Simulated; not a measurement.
Input and command of a calculation (plane waves; scalar-relativistic PAW potentials unless the input names others):

```yaml
crystal:
  lattice:
    - [5.5278126792, -3.1914841384, 6.7579064593]
    - [0.0, 6.3829682768, 6.7579064593]
    - [-5.5278126792, -3.1914841384, 6.7579064593]
  atoms:
    - { symbol: Zr, position: [0.3378155299, 0.0045899786, 0.6684897768] }
    - { symbol: Zr, position: [-0.0097046491, 0.3330475013, 0.6651835439] }
    - { symbol: Zr, position: [0.6695869067, 0.0046138757, 0.3367055593] }
    - { symbol: Zr, position: [-0.0012507147, 0.0010753888, -0.0023190295] }
    - { symbol: Zr, position: [0.3378224898, 0.3363862434, 0.336750828] }
    - { symbol: Zr, position: [0.6662951696, 0.6571055938, 0.66517172] }
    - { symbol: Zr, position: [-0.0012447406, 0.6655240945, 0.3331582344] }
    - { symbol: Zr, position: [0.6662666602, 0.3330876063, 0.9892088612] }
    - { symbol: Zr, position: [0.3342387964, 0.6655290537, 0.9976378937] }
    - { symbol: P, position: [0.7019400156, 0.3687300427, 0.7008657963] }
    - { symbol: S, position: [0.3700461656, 0.7104963858, 0.7057010267] }
    - { symbol: S, position: [0.0437457821, 0.3735857056, 0.3689440075] }
    - { symbol: S, position: [0.3700604223, 0.3735709696, 0.0426425285] }
    - { symbol: S, position: [0.7068011845, 0.7105056719, 0.3689542733] }
    - { symbol: S, position: [0.0437154379, 0.036833048, 0.705721053] }
    - { symbol: S, position: [0.3758876554, 0.0426867413, 0.3748061574] }
    - { symbol: S, position: [0.0397170546, 0.7065073511, 0.0386281652] }
    - { symbol: S, position: [0.7068182669, 0.0368192463, 0.042635091] }
    - { symbol: S, position: [0.2927072028, 0.296464748, 0.6286079147] }
    - { symbol: S, position: [0.9600247538, 0.6267981682, 0.6244420675] }
    - { symbol: S, position: [0.6297035086, 0.2964588962, 0.2916177583] }
    - { symbol: S, position: [0.9600370282, 0.2923219723, 0.9589284426] }
    - { symbol: S, position: [0.2934343305, 0.6302148624, 0.2923271932] }
    - { symbol: S, position: [0.62967745, 0.9594792713, 0.6286015359] }
    - { symbol: S, position: [0.9634270084, 0.960206409, 0.2923534867] }
    - { symbol: S, position: [0.6255299815, 0.6268019622, 0.9589365011] }
    - { symbol: S, position: [0.2934390938, 0.9601894961, 0.9623311266] }
  host:
    lattice:
      - [3.6852084528, 0.0, 0.0]
      - [-1.8426042264, 3.1914841384, 0.0]
      - [0.0, 0.0, 6.7579064593]
    atoms:
      - { symbol: Zr, position: [0.0, 0.0, 0.0] }
      - { symbol: S, position: [0.6666666667, 0.3333333333, 0.7856835537] }
      - { symbol: S, position: [0.3333333333, 0.6666666667, 0.2143164463] }
total_charge: 0.5
basis:
  ecutwfc: 420
  xc_grid: 2
kpoints:
  mp_grid: { grid: [2, 2, 2], shift: [0.5, 0.5, 0.5] }
hamiltonian:
  xc: pbe
scf:
  occupations: { method: gaussian, width: 0.01 }
  max_iter: 60
output:
  forces: true
  eigenvalues: true
```

```bash
dft run input.yaml --threads 4 --pin off --max-ram 10240MiB --backend cpu --events-out ev --progress --plain --runs-dir out
```

Abridged log:
```
Basis set: ecut = 420 eV, 14027 PW (Γ), exchange–correlation on 128×128×128 points (8 copies of the dense FFT grid, shifted against one another)
Bands: 135, of which v1, the nominal top of the filled ones, is band 107 counted from 1 (106 counted from 0)
Symmetry: 1 space group operations
k-points: 4 of 8 (time reversal used)
SCF iter   1: F=—  HF=-53787.308513 eV  |F-HF|=—  |Δ(HF+E_count)|=         —  Δρ=4.77e-3  dr2=5.40e-1  ethr=1.77e-3  ⟨swp⟩=6.0  Hψ=2065  notcnv=0  defer=42
SCF iter   2: F=—  HF=-53787.243548 eV  |F-HF|=—  |Δ(HF+E_count)|=   6.50e-2  Δρ=4.59e-3  dr2=2.48e-1  ethr=2.52e-4  ⟨swp⟩=4.0  Hψ=1120  notcnv=0  defer=75
SCF iter   3: F=—  HF=-53787.218758 eV  |F-HF|=—  |Δ(HF+E_count)|=   2.48e-2  Δρ=2.08e-3  dr2=9.41e-2  ethr=1.15e-4  ⟨swp⟩=3.0  Hψ=744  notcnv=0  defer=35
automatic band count: iteration 3 solves 125 bands in place of 135: the levels show a gap, and the empty bands left out lie too high to hold charge; the band table lists the bands solved (type scf.n_extra_bands for more)
SCF iter   4: F=—  HF=-53787.216135 eV  |F-HF|=—  |Δ(HF+E_count)|=   2.62e-3  Δρ=1.83e-3  dr2=6.69e-2  ethr=4.39e-5  ⟨swp⟩=1.2  Hψ=467  notcnv=0  defer=35
SCF iter   5: F=—  HF=-53787.211999 eV  |F-HF|=—  |Δ(HF+E_count)|=   4.14e-3  Δρ=1.47e-3  dr2=4.15e-2  ethr=3.12e-5  ⟨swp⟩=2.0  Hψ=505  notcnv=0  defer=35
SCF iter   6: F=—  HF=-53787.210151 eV  |F-HF|=—  |Δ(HF+E_count)|=   1.85e-3  Δρ=1.09e-3  dr2=2.24e-2  ethr=1.93e-5  ⟨swp⟩=2.2  Hψ=520  notcnv=0  defer=35
SCF iter   7: F=—  HF=-53787.210085 eV  |F-HF|=—  |Δ(HF+E_count)|=   6.56e-5  Δρ=8.76e-4  dr2=1.70e-2  ethr=1.04e-5  ⟨swp⟩=2.8  Hψ=507  notcnv=0  defer=35
SCF iter   8: F=—  HF=-53787.209457 eV  |F-HF|=—  |Δ(HF+E_count)|=   6.28e-4  Δρ=7.24e-4  dr2=1.33e-2  ethr=7.93e-6  ⟨swp⟩=2.0  Hψ=498  notcnv=0  defer=35
   ...
SCF iter  21: F=—  HF=-53787.207578 eV  |F-HF|=—  |Δ(HF+E_count)|=   1.04e-6  Δρ=2.31e-5  dr2=1.12e-5  ethr=7.77e-9  ⟨swp⟩=1.0  Hψ=465  notcnv=0  defer=35
SCF iter  22: F=—  HF=-53787.207577 eV  |F-HF|=—  |Δ(HF+E_count)|=   8.48e-7  Δρ=1.77e-5  dr2=6.49e-6  ethr=5.22e-9  ⟨swp⟩=1.0  Hψ=465  notcnv=0  defer=35
SCF iter  23: F=—  HF=-53787.207576 eV  |F-HF|=—  |Δ(HF+E_count)|=   7.41e-7  Δρ=1.20e-5  dr2=2.71e-6  ethr=3.03e-9  ⟨swp⟩=2.0  Hψ=683  notcnv=0  defer=35
SCF iter  24: F=—  HF=-53787.207576 eV  |F-HF|=—  |Δ(HF+E_count)|=   1.97e-7  Δρ=7.04e-6  dr2=1.11e-6  ethr=1.27e-9  ⟨swp⟩=2.0  Hψ=508  notcnv=0  defer=35
SCF iter  25: F=—  HF=-53787.207576 eV  |F-HF|=—  |Δ(HF+E_count)|=   6.99e-8  Δρ=5.08e-6  dr2=5.83e-7  ethr=5.16e-10  ⟨swp⟩=2.5  Hψ=721  notcnv=0  defer=35
SCF iter  26: F=—  HF=-53787.207576 eV  |F-HF|=—  |Δ(HF+E_count)|=   4.53e-8  Δρ=3.94e-6  dr2=3.58e-7  ethr=2.72e-10  ⟨swp⟩=1.2  Hψ=467  notcnv=0  defer=35
SCF iter  27: F=—  HF=-53787.207576 eV  |F-HF|=—  |Δ(HF+E_count)|=   5.93e-8  Δρ=2.26e-6  dr2=1.11e-7  ethr=1.67e-10  ⟨swp⟩=2.0  Hψ=591  notcnv=0  defer=35
SCF iter  28: F=-53787.207576 eV  HF=-53787.207576 eV  |F-HF|=3.52e-8  |Δ(HF+E_count)|=   9.15e-9  Δρ=1.40e-6  dr2=4.41e-8  ethr=4.66e-11  ⟨swp⟩=12.0  Hψ=1967  notcnv=0
SCF 1 converged in 28 iterations: F = -53787.207576 eV  dr2 = 4.41e-8
SCF converged after 28 iterations
Free energy (F): -53787.207576 eV
Harris-Foulkes:  -53787.207576 eV  (|F-HF|=3.52e-8)
Internal energy: -53787.203719 eV  (E = F + TS)
E sigma→0 (E₀):  -53787.205647 eV
Entropy (-TS):   -0.003857 eV (-0.143 meV/atom)
Fermi energy:    4.924044 eV
--- Forces (eV/Å), atoms counted from 1 ---
  atom   1  Zr    -0.05762888    -0.03294634    -0.10348142
  atom   2  Zr     0.54172304    -0.31256578     0.36160370
  atom   3  Zr     0.05661743    -0.03411160    -0.10360570
  atom   4  Zr     0.00081932    -0.21848080     0.01748451
  atom   5  Zr     0.00082604     0.06599840    -0.10378850
  atom   6  Zr    -0.00089764     0.62439788     0.36028718
  atom   7  Zr     0.18814331     0.10900672     0.01868190
  atom   8  Zr    -0.54150542    -0.31398220     0.36114395
  atom   9  Zr    -0.18833311     0.10792940     0.01879467
  atom  10  P      0.00036313     0.00077052    -0.45007919
  atom  11  S      0.08240788    -0.06296121    -0.07024219
  atom  12  S     -0.09619720    -0.03975840    -0.07091362
  atom  13  S      0.09534242    -0.03930206    -0.07067815
  atom  14  S     -0.08180142    -0.06317736    -0.07032633
  atom  15  S     -0.01393430     0.10216231    -0.07060756
  atom  16  S      0.00046689     0.00010429     0.01463347
  atom  17  S     -0.00022760     0.00050652    -0.02824985
  atom  18  S      0.01361858     0.10341812    -0.07037832
  atom  19  S     -0.10471268     0.06016584     0.04006405
  atom  20  S     -0.14710410    -0.08507302    -0.05382793
  atom  21  S      0.10420517     0.06097587     0.04054727
  atom  22  S     -0.00021182     0.17094989    -0.05384028
  atom  23  S     -0.00019075    -0.02265950     0.03319771
  atom  24  S      0.00065870    -0.12028580     0.04040515
  atom  25  S     -0.01983704     0.01158534     0.03320391
  atom  26  S      0.14748546    -0.08448396    -0.05402455
  atom  27  S      0.01990317     0.01182055     0.03372731
```

Question: What is wrong with this input?

Answer: The fault is a charge that the system can't hold (total_charge: -1 → 0.5, the first being the value of the sound run). Setting it back cures it. The run converged all the same, with a total energy on another zero, largest force 0.723 eV/Å, no gap on the mesh, so convergence alone doesn't show that an input is right. A reference run on usual settings, whose relaxation ended at this geometry, converged, and the end of its own relaxation has largest force 0.006 eV/Å, gap on the mesh 1.06 eV.

It took 31 s on 4 threads of Arm Neoverse V1, with other jobs on the host, peak memory 1.9 GiB.